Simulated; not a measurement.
# Sb2S3: a trial structure relaxed

Aim: relax Sb2S3 from this start, structure listed in a database for this formula (Pnma, No. 62), and see where it ends.

Program: an electronic-structure code. Level of theory: DFT PBE, scalar-relativistic, plane waves, PAW. These are calculated values, not measurements.

## Step 1: The system as given

It takes space group Pnma (No. 62, orthorhombic). Conventional cell: a = 11.800 Å, b = 3.845 Å, c = 11.367 Å, α = 90.00°, β = 90.00°, γ = 90.00°. Around Sb (site symmetry m) lie 3 S at 2.46 to 2.69 Å. Sb (site symmetry m) has 3 S at 2.52 to 2.54 Å as nearest neighbours. S (site symmetry m) has 2 Sb at 2.54 Å as nearest neighbours. S (site symmetry m) has 1 Sb at 2.46 Å as nearest neighbours. Around S (site symmetry m) lie 3 Sb at 2.52 to 2.69 Å.

As a file:

```cif
data_structure
_symmetry_space_group_name_H-M 'P 1'
_symmetry_Int_Tables_number 1
_cell_length_a 11.8001
_cell_length_b 3.8447
_cell_length_c 11.3671
_cell_angle_alpha 90.000
_cell_angle_beta 90.000
_cell_angle_gamma 90.000
_cell_volume 515.71
loop_
_atom_site_label
_atom_site_type_symbol
_atom_site_fract_x
_atom_site_fract_y
_atom_site_fract_z
_atom_site_occupancy
Sb1 Sb 0.85735 0.75000 0.46558 1
Sb2 Sb 0.14265 0.25000 0.53442 1
Sb3 Sb 0.64265 0.25000 0.96558 1
Sb4 Sb 0.35735 0.75000 0.03442 1
Sb5 Sb 0.96694 0.25000 0.17308 1
Sb6 Sb 0.03306 0.75000 0.82692 1
Sb7 Sb 0.53306 0.75000 0.67308 1
Sb8 Sb 0.46694 0.25000 0.32692 1
S1 S 0.87593 0.75000 0.06147 1
S2 S 0.12407 0.25000 0.93853 1
S3 S 0.62407 0.25000 0.56147 1
S4 S 0.37593 0.75000 0.43853 1
S5 S 0.04854 0.75000 0.37923 1
S6 S 0.95146 0.25000 0.62077 1
S7 S 0.45146 0.25000 0.87923 1
S8 S 0.54854 0.75000 0.12077 1
S9 S 0.30025 0.25000 0.18855 1
S10 S 0.69975 0.75000 0.81145 1
S11 S 0.19975 0.75000 0.68855 1
S12 S 0.80025 0.25000 0.31145 1
```

## Step 2: Probe: one point at the start

Contents of input.yaml:

```yaml
crystal:
  lattice:
    - [11.80011845, 0.0, 0.0]
    - [0.0, 3.84473291, 0.0]
    - [0.0, 0.0, 11.36714114]
  atoms:
    - { symbol: Sb, position: [0.8573504, 0.75, 0.46558362] }
    - { symbol: Sb, position: [0.1426496, 0.25, 0.53441638] }
    - { symbol: Sb, position: [0.6426496, 0.25, 0.96558362] }
    - { symbol: Sb, position: [0.3573504, 0.75, 0.03441638] }
    - { symbol: Sb, position: [0.9669436, 0.25, 0.17308267] }
    - { symbol: Sb, position: [0.0330564, 0.75, 0.82691733] }
    - { symbol: Sb, position: [0.5330564, 0.75, 0.67308267] }
    - { symbol: Sb, position: [0.4669436, 0.25, 0.32691733] }
    - { symbol: S, position: [0.87592716, 0.75, 0.06146949] }
    - { symbol: S, position: [0.12407284, 0.25, 0.93853051] }
    - { symbol: S, position: [0.62407284, 0.25, 0.56146949] }
    - { symbol: S, position: [0.37592716, 0.75, 0.43853051] }
    - { symbol: S, position: [0.04854145, 0.75, 0.37923204] }
    - { symbol: S, position: [0.95145855, 0.25, 0.62076796] }
    - { symbol: S, position: [0.45145855, 0.25, 0.87923204] }
    - { symbol: S, position: [0.54854145, 0.75, 0.12076796] }
    - { symbol: S, position: [0.30024927, 0.25, 0.18854761] }
    - { symbol: S, position: [0.69975073, 0.75, 0.81145239] }
    - { symbol: S, position: [0.19975073, 0.75, 0.68854761] }
    - { symbol: S, position: [0.80024927, 0.25, 0.31145239] }
basis:
  ecutwfc: 420
kpoints:
  mp_grid: { grid: [2, 6, 2] }
hamiltonian:
  xc: pbe
scf:
  occupations: { method: gaussian, width: 0.1 }
  lower_state_search: "off"
output:
  forces: true
  stress: true
  eigenvalues: true
```

The run is started by

```
$ dft run input.yaml --threads 4 --pin off --max-ram 10240MiB --backend cpu --events-out ev --progress --plain --runs-dir out
```

Log, shortened:

```text
Warning: RAYON_NUM_THREADS=4 ignored (pool sized by the plan → 4); use --threads N
[...]
Pseudopotentials: kind: paw
Pseudopotential: Sb, paw, valence charge 15, recommended cutoff 420 eV (normal), Sb.paw
Pseudopotential: S, paw, valence charge 6, recommended cutoff 420 eV (normal), S.paw
Functional definition: PBE
[...]
Crystal: 20 atoms, lattice volume = 515.708 Å³
Basis set: ecut = 420 eV, 10119 PW (Γ), exchange–correlation on 160×54×160 points (8 copies of the dense FFT grid, shifted against one another)
Bands: 116, of which v1, the nominal top of the filled ones, is band 96 counted from 1 (95 counted from 0)
Symmetry: 8 space group operations
Space group: Pnma (ITA 62), of the structure as read, at distance tolerance 8.0e-5 Å
k-points: 16 of 24
[...]
SCF iter   1: F=—  HF=-62705.861322 eV  |F-HF|=—  |Δ(HF+E_count)|=         —  Δρ=1.49e-3  dr2=1.74e-2  ethr=1.77e-3  ⟨swp⟩=6.2  Hψ=7445  notcnv=0
[...]
SCF iter   8: F=-62705.859067 eV  HF=-62705.859067 eV  |F-HF|=1.47e-8  |Δ(HF+E_count)|=   1.57e-7  Δρ=1.58e-6  dr2=2.02e-8  ethr=5.21e-11  ⟨swp⟩=9.2  Hψ=7394  notcnv=0
[...]
SCF converged after 8 iterations
Free energy (F): -62705.859067 eV
[...]
E sigma→0 (E₀):  -62705.859067 eV
Fermi energy:    7.117487 eV
[...]
--- Forces (eV/Å), atoms counted from 1 ---
  atom   1  Sb    -0.15810564    -0.00000000     0.11327440
  atom   2  Sb     0.15810564    -0.00000000    -0.11327440
  atom   3  Sb     0.15810564     0.00000000     0.11327440
  atom   4  Sb    -0.15810564     0.00000000    -0.11327440
  atom   5  Sb     0.22847573     0.00000000     0.08768604
  atom   6  Sb    -0.22847573     0.00000000    -0.08768604
  atom   7  Sb    -0.22847573     0.00000000     0.08768604
  atom   8  Sb     0.22847573     0.00000000    -0.08768604
[...]
--- Stress (GPa, compression-positive) ---
        1.510664       0.000000       0.000000
        0.000000       1.420440       0.000000
        0.000000       0.000000       1.107221
  P = ⅓ Tr σ = 1.3461 GPa (13.461 kbar)
--- Band table (eV; the first three rows and the last of 16) ---
[...]
```

Run time: 16 s. Hardware: 4 threads of Arm Neoverse V1, shared host; peak memory 1.8 GiB.

From the probe: pressure 1.3 GPa, largest force 0.24 eV/Å, gap on this mesh 1.35 eV. The gap decides the next run's mesh: 4×8×4 points and a smearing of 0.02 eV.

## Step 3: Full relaxation

input.yaml, as its differences from that of step 2:

```diff
@@ -29,3 +29,3 @@
 kpoints:
-  mp_grid: { grid: [2, 6, 2] }
+  mp_grid: { grid: [4, 8, 4] }
 hamiltonian:
@@ -33,4 +33,3 @@
 scf:
-  occupations: { method: gaussian, width: 0.1 }
-  lower_state_search: "off"
+  occupations: { method: gaussian, width: 0.02 }
 output:
@@ -39 +38,6 @@
   eigenvalues: true
+relax:
+  adjacent_minimum: "off"
+  f_tol: 0.01
+  max_steps: 80
+  cell: { stress_tol: 0.05 }
```

The run is started by

```
$ dft run input.yaml --threads 4 --pin off --max-ram 10240MiB --backend cpu --events-out ev --progress --plain --runs-dir out
```

Log:

```text
Warning: RAYON_NUM_THREADS=4 ignored (pool sized by the plan → 4); use --threads N
Engine: dft, aarch64-unknown-linux-gnu
Pseudopotentials: kind: paw
Pseudopotential: Sb, paw, valence charge 15, recommended cutoff 420 eV (normal), Sb.paw
Pseudopotential: S, paw, valence charge 6, recommended cutoff 420 eV (normal), S.paw
Functional definition: PBE
  parameter kappa = 0.804
  parameter beta = 0.06672455060314922
  exchange = pbe_x(kappa = kappa, mu = beta*pi^2/3)
  correlation = pbe_c(beta = beta)
Crystal: 20 atoms, lattice volume = 515.708 Å³
Basis set: ecut = 420 eV, 10119 PW (Γ), exchange–correlation on 160×54×160 points (8 copies of the dense FFT grid, shifted against one another)
Bands: 116, of which v1, the nominal top of the filled ones, is band 96 counted from 1 (95 counted from 0)
Symmetry: 8 space group operations
Space group: Pnma (ITA 62), of the structure as read, at distance tolerance 8.0e-5 Å
k-points: 45 of 128
Non-local potential: Sb, projectors of the file, l = 0: 2, l = 1: 2, l = 2: 2, l = 3: 2
Non-local potential: S, projectors of the file, l = 0: 2, l = 1: 2, l = 2: 2
PAW form: soft (Blöchl's): semilocal exchange-correlation on the pseudo side does not see the compensation charge
PAW one-centre angular grid: Sb, 590 points (default); XC on 64 Gauss nodes
PAW one-centre angular grid: S, 110 points (default); XC on 64 Gauss nodes
Initial density: superposition of atomic densities (neutral atoms: chi_scale 0, normalization atom), corrected by the library's trained network
Initial wavefunctions: pseudopotential atomic-orbital guess
Functional: x = pbe(κ = 0.804, μ = 0.2195149727645171), c = pbe(β = 0.06672455060314922)
SCF iter   1: F=—  HF=-62705.860850 eV  |F-HF|=—  |Δ(HF+E_count)|=         —  Δρ=1.47e-3  dr2=1.75e-2  ethr=1.77e-3  ⟨swp⟩=6.1  Hψ=20614  notcnv=0  defer=28
preconditioner: auto → Resta (q_TF=auto, 2.314 Å⁻¹)  ε∞=5.1  [insulator: Δε(μ)=1.362 eV  Ē_g=8.504 eV  σ=0.020 eV  W_gap=1.00  n_scr=114 (ndim 8)  ℏωp=17.3 eV  f_vac=0.040  D(μ)=0.00/eV (n_scr^D=0)  ε∞_Penn≈5.1]
SCF iter   2: F=—  HF=-62705.856214 eV  |F-HF|=—  |Δ(HF+E_count)|=   4.64e-3  Δρ=7.52e-4  dr2=3.39e-3  ethr=9.12e-6  ⟨swp⟩=2.1  Hψ=10611  notcnv=0  defer=637
SCF iter   3: F=—  HF=-62705.857895 eV  |F-HF|=—  |Δ(HF+E_count)|=   1.68e-3  Δρ=2.63e-4  dr2=3.45e-4  ethr=1.76e-6  ⟨swp⟩=3.0  Hψ=8904  notcnv=0  defer=637
SCF iter   4: F=—  HF=-62705.858141 eV  |F-HF|=—  |Δ(HF+E_count)|=   2.47e-4  Δρ=9.31e-5  dr2=5.49e-5  ethr=1.80e-7  ⟨swp⟩=2.0  Hψ=6552  notcnv=0  defer=637
SCF iter   5: F=—  HF=-62705.858327 eV  |F-HF|=—  |Δ(HF+E_count)|=   1.86e-4  Δρ=2.54e-5  dr2=6.92e-6  ethr=2.86e-8  ⟨swp⟩=2.0  Hψ=6825  notcnv=0  defer=637
SCF iter   6: F=—  HF=-62705.858333 eV  |F-HF|=—  |Δ(HF+E_count)|=   6.46e-6  Δρ=1.20e-5  dr2=1.52e-6  ethr=3.60e-9  ⟨swp⟩=2.0  Hψ=6626  notcnv=0  defer=637
SCF iter   7: F=—  HF=-62705.858335 eV  |F-HF|=—  |Δ(HF+E_count)|=   1.27e-6  Δρ=4.79e-6  dr2=2.34e-7  ethr=7.89e-10  ⟨swp⟩=2.0  Hψ=6674  notcnv=0  defer=637
SCF iter   8: F=-62705.858335 eV  HF=-62705.858335 eV  |F-HF|=1.65e-8  |Δ(HF+E_count)|=   1.22e-7  Δρ=1.43e-6  dr2=1.67e-8  ethr=5.21e-11  ⟨swp⟩=9.9  Hψ=25054  notcnv=0
SCF 1 converged in 8 iterations: F = -62705.858335 eV  dr2 = 1.67e-8
relax step   1: F+E_penalty+E_count = -62705.85833474 eV  Δ(F+E_penalty+E_count) = +0.000e0 eV  max|allowed force component| = 2.313e-1 eV/Å  Δτ_max = 0.0000 Å  P = +1.354 GPa  Ω = 515.708 Å³  (8 SCF iters, dr2 threshold 1.00e-7 eV, accepted)
[... from here on, the SCF cycles and remarks between the steps are left out ...]
relax step   2: F+E_penalty+E_count = -62705.87744882 eV  Δ(F+E_penalty+E_count) = -1.911e-2 eV  max|allowed force component| = 1.239e-1 eV/Å  Δτ_max = 0.0395 Å  P = -1.051 GPa  Ω = 540.046 Å³  energy of the carried Pulay correction = -3.302e-3 eV  (7 SCF iters, dr2 threshold 2.00e-6 eV, accepted)
relax step   3: F+E_penalty+E_count = -62705.92039051 eV  Δ(F+E_penalty+E_count) = -4.294e-2 eV  max|allowed force component| = 4.671e-2 eV/Å  Δτ_max = 0.0409 Å  P = -0.062 GPa  Ω = 530.214 Å³  energy of the carried Pulay correction = -1.986e-3 eV  (6 SCF iters, dr2 threshold 2.00e-6 eV, accepted)
relax step   4: F+E_penalty+E_count = -62705.92676141 eV  Δ(F+E_penalty+E_count) = -6.371e-3 eV  max|allowed force component| = 7.643e-2 eV/Å  Δτ_max = 0.0214 Å  P = -0.019 GPa  Ω = 531.879 Å³  energy of the carried Pulay correction = -2.211e-3 eV  (6 SCF iters, dr2 threshold 2.21e-7 eV, accepted)
relax step   5: F+E_penalty+E_count = -62705.92812904 eV  Δ(F+E_penalty+E_count) = -1.368e-3 eV  max|allowed force component| = 3.780e-2 eV/Å  Δτ_max = 0.0145 Å  P = -0.006 GPa  Ω = 532.045 Å³  energy of the carried Pulay correction = -2.233e-3 eV  (6 SCF iters, dr2 threshold 3.65e-7 eV, accepted)
relax step   6: F+E_penalty+E_count = -62705.92857761 eV  Δ(F+E_penalty+E_count) = -4.486e-4 eV  max|allowed force component| = 6.297e-3 eV/Å  Δτ_max = 0.0051 Å  P = +0.009 GPa  Ω = 531.761 Å³  energy of the carried Pulay correction = -2.195e-3 eV  (6 SCF iters, dr2 threshold 8.93e-8 eV, accepted)
relax step   7: F+E_penalty+E_count = -62705.93067169 eV  Δ(F+E_penalty+E_count) = -2.094e-3 eV  max|allowed force component| = 6.188e-3 eV/Å  Δτ_max = 0.0000 Å  P = +0.007 GPa  Ω = 531.761 Å³  stress off target by 2.11e-2 GPa  SCF on the basis re-selected at this cell (its energy is not comparable with the rows above)  (5 SCF iters)
basis re-selected at this cell: Δ(F+E_penalty+E_count) = -2.094e-3 eV, ΔP = -0.002 GPa vs the last step (what re-selecting the basis moved, of the pressure what is left beyond the Pulay correction that the steps carried, after the strain that the cell walked since its last selection, with what the two solves' SCF thresholds leave and, on support functions, any second-order correction that the steps lacked; it is no measure of the basis error at this ecutwfc). The dense FFT grid was sized anew with the basis: this SCF ran on 90×27×80 points, the steps before it on 80×27×80, so part of this shift can come from that change (see relax.cell in the input reference). This SCF's stress stands 2.11e-2 GPa from its target on what of the cell is left free (relax.cell.stress_tol is 5.00e-2 GPa) and its largest allowed force component is 6.19e-3 eV/Å (relax.f_tol is 1.00e-2 eV/Å): within both
SCF converged after 5 iterations
Free energy (F): -62705.930672 eV
Harris-Foulkes:  -62705.930672 eV  (|F-HF|=1.82e-10)
Internal energy: -62705.930672 eV  (E = F + TS)
E sigma→0 (E₀):  -62705.930672 eV
Fermi energy:    6.733020 eV
--- Per-component energies (eV) ---
  E_band       = -1739.349303
  E_kinetic    = 2916.662222
  E_local      = -17167.153910  (includes V_loc(G=0)·N_el)
  E_nonlocal   = 3235.861126
  E_hartree    = 7539.722544
  E_xc         = -2266.624338
  E_vxc        = -1809.507415  (∫ρ·V_xc dr)
  E_paw        = -43795.227853  (= ΣΔE_a)
  E_vpaw       = -3994.656493  (= ΣTr[D̂ρ^β])
  E_aug_tail   = 0.000007  (compensation charges beyond the density's cutoff)
  E_ewald      = -13169.170469
  E_smearing   = -0.000000  (= −TS)
  E_closure    = -0.000000  (closes the sum)
  Σ components = -62705.930672   (vs F -62705.930672, Δ=0.00e0)
--- Forces (eV/Å), atoms counted from 1 ---
  atom   1  Sb    -0.00363331     0.00000000     0.00618796
  atom   2  Sb     0.00363331     0.00000000    -0.00618796
  atom   3  Sb     0.00363331     0.00000000     0.00618796
  atom   4  Sb    -0.00363331     0.00000000    -0.00618796
  atom   5  Sb     0.00266676     0.00000000     0.00057379
  atom   6  Sb    -0.00266676     0.00000000    -0.00057379
  atom   7  Sb    -0.00266676    -0.00000000     0.00057379
  atom   8  Sb     0.00266676    -0.00000000    -0.00057379
  atom   9  S     -0.00070580     0.00000000    -0.00122340
  atom  10  S      0.00070580     0.00000000     0.00122340
  atom  11  S      0.00070580     0.00000000    -0.00122340
  atom  12  S     -0.00070580    -0.00000000     0.00122340
  atom  13  S     -0.00062847     0.00000000    -0.00061041
  atom  14  S      0.00062847     0.00000000     0.00061041
  atom  15  S      0.00062847     0.00000000    -0.00061041
  atom  16  S     -0.00062847     0.00000000     0.00061041
  atom  17  S      0.00014668     0.00000000     0.00390777
  atom  18  S     -0.00014668     0.00000000    -0.00390777
  atom  19  S     -0.00014668     0.00000000     0.00390777
  atom  20  S      0.00014668     0.00000000    -0.00390777
  max |Σ_I F_I| component: 1.30e-18 eV/Å
--- Stress (GPa, compression-positive) ---
       -0.000478       0.000000       0.000000
        0.000000       0.021067       0.000000
        0.000000       0.000000       0.001453
  P = ⅓ Tr σ = 0.0073 GPa (0.073 kbar)
--- Band table (eV; the first three rows and the last of 45) ---
  k-point 0: bands = ["-22.9051", "-22.9051", "-22.9039", "-22.9039", "-22.9028", "-22.9028", "-22.9027", "-22.9027", "-22.8967", "-22.8967", "-22.8955", "-22.8955", "-22.8928", "-22.8928", "-22.8894", "-22.8894", "-22.8575", "-22.8573", "-22.8564", "-22.8563", "-22.8428", "-22.8427", "-22.8425", "-22.8425", "-22.8425", "-22.8424", "-22.8414", "-22.8412", "-22.8351", "-22.8350", "-22.8333", "-22.8333", "-22.8329", "-22.8327", "-22.8326", "-22.8321", "-22.8283", "-22.8279", "-22.8274", "-22.8272", "-7.8419", "-7.6968", "-7.2083", "-7.1046", "-6.9106", "-6.8021", "-6.1502", "-5.9277", "-5.9025", "-5.7449", "-5.7005", "-5.6356", "-2.6130", "-2.4606", "-2.2649", "-1.8694", "-1.6707", "-1.6133", "-0.5160", "-0.1416", "1.6950", "1.7947", "2.1521", "2.3291", "2.6337", "2.7880", "2.8159", "2.8444", "3.0406", "3.2149", "3.4062", "3.5356", "3.5641", "3.6750", "3.7756", "3.8568", "3.9078", "4.0156", "4.2074", "4.3314", "4.4332", "4.7788", "4.7966", "4.9104", "4.9826", "5.0905", "5.1088", "5.1218", "5.1764", "5.2533", "5.5543", "5.6678", "5.8574", "5.9562", "5.9873", "6.0405", "7.6132", "7.7292", "7.7650", "7.8782", "8.1310", "8.2068", "8.4695", "8.7374", "8.7762", "8.9177", "8.9416", "9.1510", "9.2397", "9.3198", "9.3627", "9.5274", "9.5903", "9.6441", "9.9647", "10.1072"]
[... 3 lines left out ...]
--- Relaxed structure (6 steps of the walk, 6 accepted, 1 SCFs on fresh bases) ---
  F+E_penalty+E_count = -62705.93067169 eV   max|allowed force component| = 6.188e-3 eV/Å   (the final SCF, on the basis selected at the relaxed cell)
  cell:  # Å, volume = 531.7615 Å³
    - [12.206186074763307, 0.0, 0.0]
    - [0.0, 3.871769272403116, 0.0]
    - [0.0, 0.0, 11.251940226943804]
  atoms:
    - { symbol: Sb, position: [0.8600518338161258, 0.75, 0.4666734400366455] }
    - { symbol: Sb, position: [0.13994816618387418, 0.25, 0.5333265599633545] }
    - { symbol: Sb, position: [0.6399481661838743, 0.25, 0.9666734400366456] }
    - { symbol: Sb, position: [0.3600518338161259, 0.75, 0.03332655996335444] }
    - { symbol: Sb, position: [0.9647980929909936, 0.25, 0.1716246697734254] }
    - { symbol: Sb, position: [0.03520190700900658, 0.75, 0.8283753302265746] }
    - { symbol: Sb, position: [0.5352019070090066, 0.75, 0.6716246697734253] }
    - { symbol: Sb, position: [0.4647980929909934, 0.25, 0.3283753302265746] }
    - { symbol: S, position: [0.8758919489549161, 0.75, 0.05697958363728399] }
    - { symbol: S, position: [0.12410805104508386, 0.25, 0.9430204163627162] }
    - { symbol: S, position: [0.6241080510450837, 0.25, 0.5569795836372841] }
    - { symbol: S, position: [0.37589194895491623, 0.75, 0.44302041636271594] }
    - { symbol: S, position: [0.0448469312092033, 0.75, 0.3752245423979232] }
    - { symbol: S, position: [0.9551530687907968, 0.25, 0.6247754576020769] }
    - { symbol: S, position: [0.45515306879079664, 0.25, 0.8752245423979229] }
    - { symbol: S, position: [0.5448469312092035, 0.75, 0.12477545760207696] }
    - { symbol: S, position: [0.3014842012138755, 0.25, 0.18738090074248887] }
    - { symbol: S, position: [0.6985157987861247, 0.75, 0.8126190992575111] }
    - { symbol: S, position: [0.19851579878612452, 0.75, 0.6873809007424888] }
    - { symbol: S, position: [0.8014842012138754, 0.25, 0.3126190992575112] }
```

Wall time 6.6 min (4 threads of Arm Neoverse V1, shared host); peak memory 2.9 GiB.

The steps of the relaxation:

| step | energy from step 1 (eV/cell) | largest force component (eV/Å) | pressure (GPa) | volume (Å³) |
| --- | --- | --- | --- | --- |
| 1 | 0.0000 | 0.2313 | 1.35 | 515.71 |
| 2 | -0.0191 | 0.1239 | -1.05 | 540.05 |
| 3 | -0.0621 | 0.0467 | -0.06 | 530.21 |
| 4 | -0.0684 | 0.0764 | -0.02 | 531.88 |
| 5 | -0.0698 | 0.0378 | -0.01 | 532.05 |
| 6 | -0.0702 | 0.0063 | 0.01 | 531.76 |
| 7 | -0.0723 | 0.0062 | 0.01 | 531.76 |

Step 1 is the start. Step 7 repeats the geometry before it on a plane-wave basis chosen anew for that cell, so its energy need not be comparable with the rows above.

|  | before | after | change |
| --- | --- | --- | --- |
| a (Å) | 11.800 | 12.206 | +3.4 % |
| b (Å) | 3.845 | 3.872 | +0.7 % |
| c (Å) | 11.367 | 11.252 | -1.0 % |
| volume (Å³/atom) | 25.79 | 26.59 | +3.1 % |
| shortest distance (Å) | 2.460 | 2.479 | +0.8 % |
| space group (0.01 Å) | Pnma | Pnma | same |

Forces and stress were held to the start's 8 operations: a distortion of lower symmetry was not tested.

## Step 4: Results

Formation energies count from the elements, computed with the same settings in runs not shown here.

| quantity | value |
| --- | --- |
| cell | a = 12.206 Å, b = 3.872 Å, c = 11.252 Å, α = 90.00°, β = 90.00°, γ = 90.00° |
| space group | Pnma (No. 62) |
| volume | 26.59 Å³/atom |
| gap on the mesh | 1.33 eV |
| formation energy from the elements | -0.266 eV/atom |

**Reading.** The space group stayed Pnma, and from the first guess the volume went from 25.79 to 26.59 Å³/atom. With -0.27 eV/atom it lies under the elements, which doesn't yet make it stable against other compounds of them. These runs have no spin-orbit coupling; with Sb it would split and shift bands.

These are semilocal Kohn-Sham gaps, which aren't the measured quantity. Such gaps usually fall short of the measured ones; spin-orbit coupling, left out here, narrows gaps with Sb, so the two errors partly cancel.
